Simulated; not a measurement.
# CaF2 (Fluorite) (Fm-3m): settings compared, part 2 of 3

Earlier steps stand in the parts before.

## 3. Born charges and dielectric tensor, LDA

Contents of input.yaml:

```yaml
crystal:
  lattice:
    - [0.0, 2.731, 2.731]
    - [2.731, 0.0, 2.731]
    - [2.731, 2.731, 0.0]
  atoms:
    - { symbol: Ca, position: [0.0, 0.0, 0.0] }
    - { symbol: F, position: [0.75, 0.75, 0.75] }
    - { symbol: F, position: [0.25, 0.25, 0.25] }
hamiltonian:
  xc: lda
  pseudopotentials: { kind: paw }
kpoints:
  mp_grid: { grid: [8, 8, 8] }
scf:
  occupations: { method: fixed }
output:
  eigenvalues: true
dielectric:
  method: response
```

Potentials or basis: built-in PAW.

On the command line:

```
dft run input.yaml --threads 2 --pin off --max-ram 5632MiB --backend cpu --events-out ev --progress --plain --runs-dir out
```

What it wrote:

```text
Warning: RAYON_NUM_THREADS=2 ignored (pool sized by the plan → 2); use --threads N
Engine: dft, aarch64-unknown-linux-gnu
Pseudopotentials: kind: paw
Pseudopotential: Ca, paw, valence charge 10, recommended cutoff 420 eV (normal), Ca.paw
Pseudopotential: F, paw, valence charge 7, recommended cutoff 420 eV (normal), F.paw
Functional definition: SPW92
  exchange = slater_x
  correlation = pw_c
Crystal: 3 atoms, lattice volume = 40.738 Å³
Basis set: ecut = 420 eV, 821 PW (Γ), exchange–correlation on 54×54×54 points (8 copies of the dense FFT grid, shifted against one another)
Bands: 16, of which v1, the nominal top of the filled ones, is band 12 counted from 1 (11 counted from 0)
Symmetry: 48 space group operations
k-points: 59 of 512 (irreducible under 8 space group operations, time reversal used)
Non-local potential: Ca, projectors of the file, l = 0: 3, l = 1: 2, l = 2: 2
Non-local potential: F, projectors of the file, l = 0: 2, l = 1: 2, l = 2: 1
PAW form: soft (Blöchl's): semilocal exchange-correlation on the pseudo side does not see the compensation charge
PAW frozen core: Ca, regenerated for the run's functional, and the local potential with it (the file was generated under x = pbe(κ = 0.804, μ = 0.2195149727645171), c = pbe(β = 0.06672455060314922))
PAW frozen core: F, regenerated for the run's functional, and the local potential with it (the file was generated under x = pbe(κ = 0.804, μ = 0.2195149727645171), c = pbe(β = 0.06672455060314922))
PAW one-centre angular grid: Ca, 110 points (default); XC on 64 Gauss nodes
PAW one-centre angular grid: F, 110 points (default); XC on 64 Gauss nodes
Initial density: superposition of atomic densities (neutral atoms: chi_scale 0, normalization atom), corrected by the library's trained network
Initial wavefunctions: pseudopotential atomic-orbital guess
Functional: x = slater, c = lda
SCF iter   1: F=—  HF=-3366.626135 eV  |F-HF|=—  |Δ(HF+E_count)|=         —  Δρ=1.95e-2  dr2=1.12e-1  ethr=1.77e-3  ⟨swp⟩=4.3  Hψ=4698  notcnv=0  defer=51
preconditioner: auto → none  [insulator: Δε(μ)=6.639 eV  Ē_g=17.980 eV  n_scr=14 (ndim 8)  ℏωp=27.3 eV  f_vac=0.118  ε∞_Penn≈3.3]
SCF iter   2: F=—  HF=-3366.599695 eV  |F-HF|=—  |Δ(HF+E_count)|=   2.64e-2  Δρ=1.10e-2  dr2=2.39e-2  ethr=4.67e-4  ⟨swp⟩=2.0  Hψ=2142  notcnv=0  defer=102
SCF iter   3: F=—  HF=-3366.592134 eV  |F-HF|=—  |Δ(HF+E_count)|=   7.56e-3  Δρ=1.97e-3  dr2=7.85e-4  ethr=9.97e-5  ⟨swp⟩=2.0  Hψ=1476  notcnv=0  defer=112
SCF iter   4: F=—  HF=-3366.591882 eV  |F-HF|=—  |Δ(HF+E_count)|=   2.51e-4  Δρ=4.33e-4  dr2=2.08e-5  ethr=3.27e-6  ⟨swp⟩=3.0  Hψ=1680  notcnv=0  defer=114
SCF iter   5: F=—  HF=-3366.591874 eV  |F-HF|=—  |Δ(HF+E_count)|=   8.30e-6  Δρ=3.08e-5  dr2=1.40e-7  ethr=8.65e-8  ⟨swp⟩=2.1  Hψ=1338  notcnv=0  defer=60
SCF iter   6: F=—  HF=-3366.591874 eV  |F-HF|=—  |Δ(HF+E_count)|=   1.75e-7  Δρ=3.58e-6  dr2=3.65e-9  ethr=5.83e-10  ⟨swp⟩=2.0  Hψ=1622  notcnv=0  defer=2
SCF iter   7: F=-3366.591874 eV  HF=-3366.591874 eV  |F-HF|=7.73e-12  |Δ(HF+E_count)|=  9.19e-10  Δρ=2.49e-7  dr2=1.57e-11  ethr=1.00e-12  ⟨swp⟩=2.9  Hψ=3983  notcnv=0
SCF 1 converged in 7 iterations: F = -3366.591874 eV  dr2 = 1.57e-11
DFPT response loops at Γ: preconditioner auto → none (the input reference at scf.mixing.eps_inf says where Resta's filter doesn't serve); β = 0.50; Broyden in place of MSR1
SCF converged after 7 iterations
Free energy (F): -3366.591874 eV
Harris-Foulkes:  -3366.591874 eV  (|F-HF|=7.73e-12)
Internal energy: -3366.591874 eV  (E = F + TS)
E sigma→0 (E₀):  -3366.591874 eV
Fermi energy:    2.890568 eV
--- Per-component energies (eV) ---
  E_band       = -193.090107
  E_kinetic    = 688.887419
  E_local      = -1787.312638  (includes V_loc(G=0)·N_el)
  E_nonlocal   = 218.033772
  E_hartree    = 630.498133
  E_xc         = -292.600252
  E_vxc        = -373.774064  (∫ρ·V_xc dr)
  E_paw        = -1191.221635  (= ΣΔE_a)
  E_vpaw       = -199.924863  (= ΣTr[D̂ρ^β])
  E_aug_tail   = 0.004021  (compensation charges beyond the density's cutoff)
  E_ewald      = -1633.390363
  E_core_change = 0.509669  (= ΣΔE_core)
  E_smearing   = -0.000000  (= −TS)
  E_closure    = -0.000000  (closes the sum)
  Σ components = -3366.591874   (vs F -3366.591874, Δ=0.00e0)
--- Band table (eV; the first three rows and the last of 59) ---
  k-point 0: bands = ["-32.6262", "-16.6534", "-15.8381", "-13.8132", "-13.8132", "-13.8132", "0.7286", "0.7286", "0.7286", "2.6315", "2.6315", "2.6315", "9.8157", "11.9369", "11.9369", "14.0858"]
  k-point 1: bands = ["-32.6209", "-16.6999", "-15.8804", "-13.8198", "-13.8198", "-13.7364", "0.8013", "0.8013", "0.8607", "2.4406", "2.5569", "2.5569", "10.2203", "11.9698", "11.9698", "13.9331"]
  k-point 2: bands = ["-32.6081", "-16.7798", "-16.0179", "-13.8358", "-13.8358", "-13.5437", "0.9900", "0.9900", "1.1703", "2.0464", "2.3697", "2.3697", "11.1386", "12.0487", "12.0487", "13.6742"]
  k-point 58: bands = ["-32.5778", "-16.6585", "-16.6585", "-13.9287", "-13.4380", "-13.4380", "0.5724", "0.7011", "1.8264", "1.8264", "2.6046", "2.7987", "11.1072", "12.5447", "12.7422", "12.7422"]
--- Dielectric response (ions clamped): 1 representative field direction + reference, on 59 of 512 k-points (Σ response iterations 7) ---
  k mesh reduced under 8 symmetry operations, with k and −k counted as one. Each operation leaves every solved perturbation unchanged. A smaller set is not considered because the run solves the response to a homogeneous field
  ε∞ (high-frequency dielectric tensor):
        2.319107    -0.000000    -0.000000
        0.000000     2.319107    -0.000000
        0.000000    -0.000000     2.319107
  Born effective charges Z* (e; rows j = field, columns β = displacement):
    site 0:
         2.36358    0.00000   -0.00000
         0.00000    2.36358   -0.00000
         0.00000    0.00000    2.36358
    site 1:
        -1.18179   -0.00000    0.00000
         0.00000   -1.18179    0.00000
         0.00000   -0.00000   -1.18179
    site 2:
        -1.18179   -0.00000    0.00000
         0.00000   -1.18179    0.00000
         0.00000   -0.00000   -1.18179
  Z* charge neutrality: 1.478e-5 e pre-enforcement
  k-mesh period / interband length: 30.9 Å / 0.88 Å = 34.94 at k = (0.0000, 0.0000, 0.0000), direct gap 7.184 eV — 14 or more, which is no proof of convergence
```

It took 6.1 s on 2 threads of Arm Neoverse V1, shared host; peak memory 0.36 GiB.

Results:

- Free energy: -3366.5919 eV
- Band gap on the k mesh: 6.93 eV, indirect (least direct gap 7.18 eV)
- Electronic dielectric tensor (diagonal): 2.32
- Born charges (mean of the diagonal): Ca +2.36; F -1.18 e

Levels at points of the mesh, in eV from the valence-band top:
```
             k point  band 8  band 9  band 10  band 11  band 12  band 13  band 14  band 15  band 16
  (0.00, 0.00, 0.00)   -2.16   -2.16    -0.26    -0.26    -0.26     6.93     9.05     9.05    11.20
 (0.00, 0.00, -0.50)   -1.55   -1.33    -1.27    -0.85    -0.85     9.27     9.27     9.66    10.32
(0.00, -0.50, -0.50)   -1.68   -1.68    -0.37    -0.37     0.00     7.88     9.44    10.02    10.83
(-0.50, 0.00, -0.50)   -1.68   -1.68    -0.37    -0.37     0.00     7.88     9.44    10.02    10.83
```

Electronic dielectric tensor:
```
2.32 0.00 0.00
0.00 2.32 0.00
0.00 0.00 2.32
```

Born effective charge tensors (e):
atom 1, Ca
```
2.36 0.00 0.00
0.00 2.36 0.00
0.00 0.00 2.36
```
atom 2, F
```
-1.18  0.00  0.00
 0.00 -1.18  0.00
 0.00  0.00 -1.18
```
atom 3, F
```
-1.18  0.00  0.00
 0.00 -1.18  0.00
 0.00  0.00 -1.18
```

Caveat: the PAW data sets come from PBE, with cores solved anew for the run's functional, which leaves a small shift of forces and pressure.

## 4. Phonons, PBE

Edit input.yaml of step 3 so:

```diff
@@ -10,11 +10,11 @@
 hamiltonian:
-  xc: lda
+  xc: pbe
   pseudopotentials: { kind: paw }
 kpoints:
-  mp_grid: { grid: [8, 8, 8] }
+  mp_grid: { grid: [6, 6, 6] }
 scf:
   occupations: { method: fixed }
-output:
-  eigenvalues: true
-dielectric:
-  method: response
+phonons:
+  method: dfpt
+  dielectric: true
+  rigid_motions: translations
```

Potentials or basis: built-in PAW.

On the command line:

```
dft run input.yaml --threads 2 --pin off --max-ram 5632MiB --backend cpu --events-out ev --progress --plain --runs-dir out
```

What it wrote:

```text
Warning: RAYON_NUM_THREADS=2 ignored (pool sized by the plan → 2); use --threads N
Engine: dft, aarch64-unknown-linux-gnu
Pseudopotentials: kind: paw
Pseudopotential: Ca, paw, valence charge 10, recommended cutoff 420 eV (normal), Ca.paw
Pseudopotential: F, paw, valence charge 7, recommended cutoff 420 eV (normal), F.paw
Functional definition: PBE
  parameter kappa = 0.804
  parameter beta = 0.06672455060314922
  exchange = pbe_x(kappa = kappa, mu = beta*pi^2/3)
  correlation = pbe_c(beta = beta)
Crystal: 3 atoms, lattice volume = 40.738 Å³
Basis set: ecut = 420 eV, 821 PW (Γ), exchange–correlation on 54×54×54 points (8 copies of the dense FFT grid, shifted against one another)
Bands: 16, of which v1, the nominal top of the filled ones, is band 12 counted from 1 (11 counted from 0)
Symmetry: 48 space group operations
k-points: 46 of 216 (irreducible under 4 space group operations, time reversal used)
Non-local potential: Ca, projectors of the file, l = 0: 3, l = 1: 2, l = 2: 2
Non-local potential: F, projectors of the file, l = 0: 2, l = 1: 2, l = 2: 1
PAW form: soft (Blöchl's): semilocal exchange-correlation on the pseudo side does not see the compensation charge
PAW one-centre angular grid: Ca, 110 points (default); XC on 64 Gauss nodes
PAW one-centre angular grid: F, 110 points (default); XC on 64 Gauss nodes
Initial density: superposition of atomic densities (neutral atoms: chi_scale 0, normalization atom), corrected by the library's trained network
Initial wavefunctions: pseudopotential atomic-orbital guess
Functional: x = pbe(κ = 0.804, μ = 0.2195149727645171), c = pbe(β = 0.06672455060314922)
SCF iter   1: F=—  HF=-3439.803201 eV  |F-HF|=—  |Δ(HF+E_count)|=         —  Δρ=8.84e-4  dr2=1.92e-4  ethr=1.77e-3  ⟨swp⟩=4.5  Hψ=3747  notcnv=0  defer=45
preconditioner: auto → none  [insulator: Δε(μ)=7.306 eV  Ē_g=18.426 eV  n_scr=14 (ndim 8)  ℏωp=27.3 eV  f_vac=0.118  ε∞_Penn≈3.2]
SCF iter   2: F=—  HF=-3439.803478 eV  |F-HF|=—  |Δ(HF+E_count)|=   2.77e-4  Δρ=1.08e-3  dr2=3.43e-4  ethr=8.00e-7  ⟨swp⟩=2.0  Hψ=1753  notcnv=0  defer=87
SCF iter   3: F=—  HF=-3439.803421 eV  |F-HF|=—  |Δ(HF+E_count)|=   5.71e-5  Δρ=3.65e-4  dr2=4.19e-5  ethr=8.00e-7  ⟨swp⟩=2.0  Hψ=1055  notcnv=0  defer=72
SCF iter   4: F=—  HF=-3439.803460 eV  |F-HF|=—  |Δ(HF+E_count)|=   3.95e-5  Δρ=4.32e-5  dr2=1.91e-7  ethr=1.75e-7  ⟨swp⟩=2.2  Hψ=1147  notcnv=0  defer=69
SCF iter   5: F=—  HF=-3439.803463 eV  |F-HF|=—  |Δ(HF+E_count)|=   2.67e-6  Δρ=3.74e-5  dr2=4.71e-7  ethr=7.97e-10  ⟨swp⟩=2.0  Hψ=1288  notcnv=0
SCF iter   6: F=—  HF=-3439.803463 eV  |F-HF|=—  |Δ(HF+E_count)|=   1.18e-7  Δρ=1.42e-5  dr2=7.58e-8  ethr=7.97e-10  ⟨swp⟩=2.0  Hψ=1012  notcnv=0
SCF iter   7: F=—  HF=-3439.803463 eV  |F-HF|=—  |Δ(HF+E_count)|=   2.19e-8  Δρ=4.10e-6  dr2=6.21e-9  ethr=3.16e-10  ⟨swp⟩=2.2  Hψ=1005  notcnv=0
SCF iter   8: F=—  HF=-3439.803463 eV  |F-HF|=—  |Δ(HF+E_count)|=   1.71e-9  Δρ=1.56e-6  dr2=8.94e-10  ethr=2.59e-11  ⟨swp⟩=2.3  Hψ=983  notcnv=0
SCF iter   9: F=-3439.803463 eV  HF=-3439.803463 eV  |F-HF|=4.82e-11  |Δ(HF+E_count)|=  2.69e-10  Δρ=3.73e-7  dr2=5.20e-11  ethr=1.00e-12  ⟨swp⟩=6.4  Hψ=4791  notcnv=0
SCF 1 converged in 9 iterations: F = -3439.803463 eV  dr2 = 5.20e-11
[... 27 lines left out ...]
  k-point 45: bands = ["-32.6645", "-16.6222", "-16.5102", "-13.7280", "-13.3966", "-13.2745", "1.2403", "1.2729", "2.1656", "2.3267", "2.9904", "3.0426", "11.8882", "12.9753", "13.2296", "13.4539"]
--- Phonons (Γ-DFPT): 2 representative perturbations + reference, on 46 of 216 k-points (Σ response iterations 8) ---
  k mesh reduced under 4 symmetry operations, with k and −k counted as one. Each operation leaves every solved perturbation unchanged. A smaller set is not considered because the run solves the response to a homogeneous field
  ASR residual: 2.642e-4 → 0.000e0 eV/Å²; symmetrization residual: 2.787e-7 eV/Å²
  ASR residual per site (eV/Å²): 1.84e-5 2.64e-4 2.64e-4
  Γ frequencies (cm⁻¹): 0.00 0.00 0.00 245.91 245.91 245.91 318.70 318.70 318.70
  ε∞ (high-frequency dielectric tensor):
        2.281146     0.000000    -0.000000
        0.000000     2.281146     0.000000
       -0.000000    -0.000000     2.281146
  ε⁰ (static dielectric tensor: ions relaxed, cell fixed):
        8.033245     0.000000    -0.000000
        0.000000     8.033245    -0.000000
       -0.000000    -0.000000     8.033245
  ε⁰ − ε∞ (ionic part):
        5.752099     0.000000    -0.000000
        0.000000     5.752099    -0.000000
       -0.000000    -0.000000     5.752099
  softest optical mode at Γ: 245.91 cm⁻¹; the repairs (sum rule, projections) moved no ω² at Γ by more than (1.95 cm⁻¹)²
  Born effective charges Z* (e; rows j = field, columns β = displacement):
    site 0:
         2.36996   -0.00000    0.00000
         0.00000    2.36996    0.00000
         0.00000   -0.00000    2.36996
    site 1:
        -1.18498   -0.00000   -0.00000
        -0.00000   -1.18498   -0.00000
         0.00000    0.00000   -1.18498
    site 2:
        -1.18498    0.00000   -0.00000
        -0.00000   -1.18498   -0.00000
         0.00000    0.00000   -1.18498
  Z* charge neutrality: 5.023e-5 e pre-enforcement
  k-mesh period / interband length: 23.2 Å / 0.85 Å = 27.38 at k = (0.0000, 0.0000, 0.0000), direct gap 7.555 eV — 14 or more, which is no proof of convergence
  optical modes at Γ without the LO–TO term, one row a degenerate level:
      ω (cm⁻¹)  modes    IR ((D/Å)²/amu)
        245.91      3            19.9307
        318.70      3             0.0000
  optical modes at Γ + LO–TO along q̂ = [1.0000, 0.0000, 0.0000]:
      ω (cm⁻¹)  modes    IR ((D/Å)²/amu)
        245.91      2            13.2871
        318.70      3             0.0000
        461.47      1             6.6436
  optical modes at Γ + LO–TO along q̂ = [0.0000, 1.0000, 0.0000]:
      ω (cm⁻¹)  modes    IR ((D/Å)²/amu)
        245.91      2            13.2871
        318.70      3             0.0000
        461.47      1             6.6436
  optical modes at Γ + LO–TO along q̂ = [0.0000, 0.0000, 1.0000]:
      ω (cm⁻¹)  modes    IR ((D/Å)²/amu)
        245.91      2            13.2871
        318.70      3             0.0000
        461.47      1             6.6436
```

Run time: 8.1 s. Hardware: 2 threads of Arm Neoverse V1, shared host; peak memory 0.42 GiB.

Results:

| Item | Value |
| --- | --- |
| Free energy | -3439.8035 eV |
| Band gap on the k mesh | 7.30 eV, indirect (least direct gap 7.56 eV) |
| Electronic dielectric tensor (diagonal) | 2.28 |
| Born charges (mean of the diagonal) | Ca +2.37; F -1.19 e |
| Highest phonon frequency at Γ, LO-TO splitting left out | 319 cm⁻¹ |
| Static dielectric tensor (diagonal) | 8.03 |

Phonon frequencies in cm⁻¹ (negative: imaginary):
```csv
q point,frequencies
"(0.000, 0.000, 0.000)",0 0 0 246 246 246 319 319 319
```

Electronic dielectric tensor:
```
2.28 0.00 0.00
0.00 2.28 0.00
0.00 0.00 2.28
```

Born effective charge tensors (e):
atom 1, Ca
```
2.37 0.00 0.00
0.00 2.37 0.00
0.00 0.00 2.37
```
atom 2, F
```
-1.19  0.00  0.00
 0.00 -1.19  0.00
 0.00  0.00 -1.19
```
atom 3, F
```
-1.19  0.00  0.00
 0.00 -1.19  0.00
 0.00  0.00 -1.19
```

Static dielectric tensor, electrons and zone-centre modes:
```
8.03 0.00 0.00
0.00 8.03 0.00
0.00 0.00 8.03
```

A k mesh can miss the band edges. PBE gaps usually lie below the measured ones, often by a third to a half.

(Continued in part 3 of 3.)
